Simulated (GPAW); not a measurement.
# CaMg2Bi2 (P-3m1) in GPAW: reference runs

Reference runs on CaMg2Bi2: the cell as given.

Program: GPAW 26.7.0. These are calculated values, not measurements. Logs are shortened: lines on timing, memory, paths and dates and some standing lists are left out, and cuts for length are marked. The log counts tension as positive stress, the text compression.

## Step 1: The crystal as given

It takes space group P-3m1 (No. 164, trigonal). Conventional cell: a = 4.730 Å, b = 4.730 Å, c = 7.680 Å, α = 90.00°, β = 90.00°, γ = 120.00°. Bi (site symmetry 3m) is surrounded by 4 Mg at 2.90 to 2.98 Å and 3 Ca at 3.30 Å. Ca (site symmetry -3m) has 6 Bi at 3.30 Å as nearest neighbours. Around Mg (site symmetry 3m) lie 4 Bi at 2.90 to 2.98 Å.

## Step 2: Single point, PBE

Contents of run.py:

```python
from ase import Atoms
from ase.dft.bandgap import bandgap
from ase.io import write
from ase.units import Bohr, GPa
from gpaw import GPAW, PW
from gpaw.elf import elf_from_dft_calculation

atoms = Atoms(['Bi', 'Bi', 'Ca', 'Mg', 'Mg'],
              cell=[[4.73, 0.0, 0.0],
                    [-2.365, 4.0963001599, 0.0],
                    [0.0, 0.0, 7.68]],
              scaled_positions=[[0.6666666667, 0.3333333333, 0.7578],
                                [0.3333333333, 0.6666666667, 0.2422],
                                [0.0, 0.0, 0.0],
                                [0.6666666667, 0.3333333333, 0.3701],
                                [0.3333333333, 0.6666666667, 0.6299]],
              pbc=True)

calc = GPAW(mode=PW(800),
            xc='PBE',
            kpts={'size': (7, 7, 4), 'gamma': True},
            occupations={'name': 'fermi-dirac', 'width': 0.05},
            nbands=47,
            convergence={'density': 1e-05, 'energy': 1e-05},
            maxiter=150,
            txt='gpaw.txt')
atoms.calc = calc
energy = atoms.get_potential_energy()
forces = atoms.get_forces()
stress = atoms.get_stress()
calc.write('gs.gpw')
write('result.traj', atoms)
print(f'Energy: {energy:.6f} eV')
print('Forces (eV/A):')
print(forces.round(4))
print('Stress (GPa):', (stress / GPa).round(3))
print('Fermi level:', round(calc.get_fermi_level(), 4), 'eV')
print(f'Gap: {bandgap(calc)[0]:.4f} eV, direct: {bandgap(calc, direct=True)[0]:.4f} eV')

# fields on the real-space grid
write('density.cube', atoms, data=calc.get_pseudo_density() * Bohr**3)
write('potential.cube', atoms, data=calc.get_electrostatic_potential())
write('elf.cube', atoms, data=elf_from_dft_calculation(calc).data)
```

Potentials or basis: GPAW PAW data sets (gpaw-data 1.2.1), pw.

On the command line:

```sh
$ OMP_NUM_THREADS=1 python run.py
```

gpaw.txt:

```text
__  _  _
 | _ |_)|_||  |
 |__||  | ||/\| - 26.7.0

Input parameters:
  mode=PW(ecut=800.0),
  convergence={'density': 1e-05, 'energy': 1e-05},
  kpts=MonkhorstPack(size=(7, 7, 4), gamma=True),
  maxiter=150,
  nbands=47,
  occupations=Occupations(name='fermi-dirac', width=0.05),
  xc=XC(name='PBE')

Diagonalizing LCAO Hamiltonian
Converting LCAO to pw mode

              Bi
         Mg

         Bi   Mg

       Ca

Atoms  # Å, Bohr magnetons
|   | symbol |         x |        y |        z |    initial magnetic moments |
|---|--------|-----------|----------|----------|-----------------------------|
| 0 |     Bi |  2.365000 | 1.365433 | 5.819904 | ( 0.0000,  0.0000,  0.0000) |
| 1 |     Bi | -0.000000 | 2.730867 | 1.860096 | ( 0.0000,  0.0000,  0.0000) |
| 2 |     Ca |  0.000000 | 0.000000 | 0.000000 | ( 0.0000,  0.0000,  0.0000) |
| 3 |     Mg |  2.365000 | 1.365433 | 2.842368 | ( 0.0000,  0.0000,  0.0000) |
| 4 |     Mg | -0.000000 | 2.730867 | 4.837632 | ( 0.0000,  0.0000,  0.0000) |

Unit cell  # Å
| periodic |         x |        y |        z |  lengths |     angles |
|----------|-----------|----------|----------|----------|------------|
|      yes |  4.730000 | 0.000000 | 0.000000 | 4.730000 |  90.000000 |
|      yes | -2.365000 | 4.096300 | 0.000000 | 4.730000 |  90.000000 |
|      yes |  0.000000 | 0.000000 | 7.680000 | 7.680000 | 120.000000 |

Number of symmetries: 12
Symmetry operations  # r_c * U_cc + t_c -> r_c
|    | kind |            matrix            |
|----|------|------------------------------|
|  0 |  σ   |  1, 1, 0,  0,-1, 0,  0, 0, 1 |
|  1 |  S6  |  1, 1, 0, -1, 0, 0,  0, 0,-1 |
|  2 |  E   |  1, 0, 0,  0, 1, 0,  0, 0, 1 |
|  3 |  C2  |  1, 0, 0, -1,-1, 0,  0, 0,-1 |
|  4 |  C2  |  0, 1, 0,  1, 0, 0,  0, 0,-1 |
|  5 |  C3  |  0, 1, 0, -1,-1, 0,  0, 0, 1 |
|  6 |  S6  |  0,-1, 0,  1, 1, 0,  0, 0,-1 |
|  7 |  σ   |  0,-1, 0, -1, 0, 0,  0, 0, 1 |
|  8 |  σ   | -1, 0, 0,  1, 1, 0,  0, 0, 1 |
|  9 |  i   | -1, 0, 0,  0,-1, 0,  0, 0,-1 |
| 10 |  C3  | -1,-1, 0,  1, 0, 0,  0, 0, 1 |
| 11 |  C2  | -1,-1, 0,  0, 1, 0,  0, 0,-1 |

BZ-sampling:
  Number of BZ points: 196
  Number of IBZ points: 28

  Monkhorst-Pack size: [7, 7, 4]
  Monkhorst-Pack shift: [0.0, 0.0, 0.125]

K-points  # in reciprocal-cell coordinates
|     |                                coordinates |     weight |
|-----|--------------------------------------------|------------|
|   0 | (  0.00000000,   0.00000000,   0.00000000) | 0.00510204 |
|   1 | (  0.00000000,   0.00000000,   0.25000000) | 0.01020408 |
|   2 | (  0.00000000,   0.00000000,   0.50000000) | 0.00510204 |
|   3 | (  0.14285714,   0.00000000,  -0.25000000) | 0.03061224 |
|   4 | (  0.14285714,   0.00000000,   0.00000000) | 0.03061224 |
|   5 | (  0.14285714,   0.00000000,   0.25000000) | 0.03061224 |
|   6 | (  0.14285714,   0.00000000,   0.50000000) | 0.03061224 |
|   7 | (  0.28571429,  -0.14285714,   0.00000000) | 0.03061224 |
|   8 | (  0.28571429,  -0.14285714,   0.25000000) | 0.06122449 |
|   9 | (  0.28571429,  -0.14285714,   0.50000000) | 0.03061224 |
| ... |                                            |            |
|  27 | (  0.42857143,   0.42857143,   0.50000000) | 0.03061224 |

Plane wave coefficients: 7663
Cutoff: 800.0 eV

Spin-components: 1 (collinear spins)
Bands:           47
Projectors:      27
Spin-degeneracy: 2
Datatype:        complex128

Parallelization:
  kpt:    1
  domain: 1
  band:   1

Density:
  Valence electrons: 60.0
  Components: 1
  Grid points: [32 32 54]
  Charge: 0.0  # |e|

Potential:
  Grid points: [32 32 54]

species:
  Bi:
    name:    Bismuth
    Z:       83.0
    valence: 15
    core:    68
    charge:  0.0  # [|e|]
    compensation charges:
      type: gauss
      rc: 0.38  # [Å]
      lmax: 2
    cutoffs:
      filter: 2.23  # [Å]
      core: 2.33  # [Å]
    projectors
    | kind |    occ | energy [eV] | rcut [Å] |
    |------|--------|-------------|----------|
    |   6s |  2.000 |     -14.385 |    1.286 |
    |   6p |  3.000 |      -4.580 |    1.275 |
    |   5d | 10.000 |     -27.119 |    1.349 |
    |    s |        |      12.827 |    1.286 |
    |    p |        |      22.631 |    1.275 |
    |    d |        |       0.093 |    1.349 |

    Using partial waves for Bi as LCAO basis

  Ca:
    name:    Calcium
    Z:       20.0
    valence: 10
    core:    10
    charge:  0.0  # [|e|]
    compensation charges:
      type: gauss
      rc: 0.37  # [Å]
      lmax: 2
    cutoffs:
      filter: 2.10  # [Å]
      core: 1.17  # [Å]
    projectors
    | kind |    occ | energy [eV] | rcut [Å] |
    |------|--------|-------------|----------|
    |   3s |  2.000 |     -47.086 |    1.175 |
    |   4s |  2.000 |      -3.766 |    1.175 |
    |   3p |  6.000 |     -28.008 |    1.154 |
    |    p |        |      -0.797 |    1.154 |
    |    d |        |       0.000 |    0.937 |

    Using partial waves for Ca as LCAO basis

  Mg:
    name:    Magnesium
    Z:       12.0
    valence: 10
    core:    2
    charge:  0.0  # [|e|]
    compensation charges:
      type: gauss
      rc: 0.33  # [Å]
      lmax: 2
    cutoffs:
      filter: 1.86  # [Å]
      core: 0.54  # [Å]
    projectors
    | kind |    occ | energy [eV] | rcut [Å] |
    |------|--------|-------------|----------|
    |   2s |  2.000 |     -79.840 |    1.090 |
    |   3s |  2.000 |      -4.705 |    1.090 |
    |   2p |  6.000 |     -46.613 |    1.085 |
    |   3p |  0.000 |      -1.330 |    1.085 |
    |    d |        |       0.000 |    1.037 |

    Using partial waves for Mg as LCAO basis

Reference energy: -1199106.924915  # eV

eigensolver:
  PPCG
  Converge bands: occupied
  niter=2

density mixing:
  MSR1-Mixer
  Pratt-step length: 0.05
  Maximum mixing coefficient: 0.75
  Old densities: 10
  SVD Regularization: 0.005
  Good broyden scale: 1.0
  Trust region scale: 1.0
  Backstep threshold: 4.0
  History deletion threshold: 6.0
  Fourier metric: weight=20.0, sigma=0.015

occupation numbers:
  Fermi-Dirac:
    width: 0.0500  # eV

poisson solver:
  ecut: 6400.0  # eV

xc functional:
  name: PBE with 2 nearest neighbor stencil

convergence criteria:
[... 6 lines left out ...]
|iter     | |      energy | eigst |  dens |
|---------|-|-------------|-------|-------|
|iter:   1| |  -17.225473 | +0.49 |       |
|iter:   2| |  -17.527164 | -0.89 | -1.36 |
|iter:   3| |  -18.118624 | -1.46 | -1.39 |
|iter:   4| |  -17.418784 | -1.58 | -1.49 |
|iter:   5| |  -17.432621 | -2.78 | -1.85 |
|iter:   6| |  -17.432576 | -3.27 | -2.28 |
|iter:   7| |  -17.432865c| -4.13 | -2.83 |
|iter:   8| |  -17.432877c| -5.38 | -3.36 |
|iter:   9| |  -17.432878c| -6.58 | -4.10 |
|iter:  10| |  -17.432879c| -7.34 | -4.77 |
|iter:  11| |  -17.432879c| -7.74c| -5.26c|

Converged in 11 steps
Energy contributions relative to reference atoms: (reference = -1199106.924915)

Energy contributions:
  Kinetic:          26.231361
  Coulomb:         -18.226366
  Zero:             -3.419801
  External:          0.000000
  Xc:              -22.018062
  Entropy:          -0.000021
  Spinorbit:         0.000000
  ----------------------------
  Free energy:     -17.432890
  Extrapolated:    -17.432879

dipole moment: (-7.812419, -13.531506, -25.369716)  # |e|*Ang

Fermi level: 5.206
Eigenvalues  # (at kpt = [0.000, 0.000, 0.000])
| band index |      eig [eV] | occ [0-2] |
|------------|---------------|-----------|
|          0 |       -71.560 |     2.000 |
|        ... |               |           |
|         22 |        -6.123 |     2.000 |
|         23 |        -5.408 |     2.000 |
|         24 |         0.576 |     2.000 |
|         25 |         3.696 |     2.000 |
|         26 |         3.696 |     2.000 |
|         27 |         4.788 |     2.000 |
[... 8 lines left out ...]
|         36 |         7.764 |     0.000 |
|         37 |         8.549 |     0.000 |
|        ... |               |           |
|         46 |        11.762 |     0.000 |

Gap: 0.634 eV
Transition (v -> c):
  (s=0, k=0, n=29, [0.00, 0.00, 0.00]) -> (s=0, k=0, n=30, [0.00, 0.00, 0.00])
No difference between direct/indirect transitions

Forces  # eV/Ang
|        x |        y |        z |
|----------|----------|----------|
|  0.00000 |  0.00000 |  0.12342 |  # Bi   0
| -0.00000 | -0.00000 | -0.12342 |  # Bi   1
|  0.00000 |  0.00000 |  0.00000 |  # Ca   2
|  0.00000 |  0.00000 |  0.05186 |  # Mg   3
|  0.00000 | -0.00000 | -0.05186 |  # Mg   4

Stress tensor  # eV/Ang^3
|         x |         y |         z |
|-----------|-----------|-----------|
| -0.009088 |  0.000000 |  0.000000 |
|  0.000000 | -0.009088 |  0.000000 |
|  0.000000 |  0.000000 | -0.006759 |

# Writing to gs.gpw (mode='')
```

Wall time 2.8 min (1 thread of Arm Neoverse V2, shared host); peak memory 0.45 GiB.

Results:

- Free energy: -17.4329 eV
- Pressure: 1.3 GPa
- Largest force: 0.123 eV/Å
- Band gap on the k mesh: 0.63 eV, direct

Forces in eV/Å, atoms in the order of the input:
```
Bi   0.000  0.000  0.123
Bi   0.000  0.000 -0.123
Ca   0.000  0.000  0.000
Mg   0.000  0.000  0.052
Mg   0.000  0.000 -0.052
```

Caveat: spin-orbit coupling is left out, which as a rule narrows the gap of such compounds by several tenths of an eV; an odd mesh through Γ misses points on the zone boundary, where band edges often lie. A hybrid or GW would open this gap; PBE tends to underestimate it.
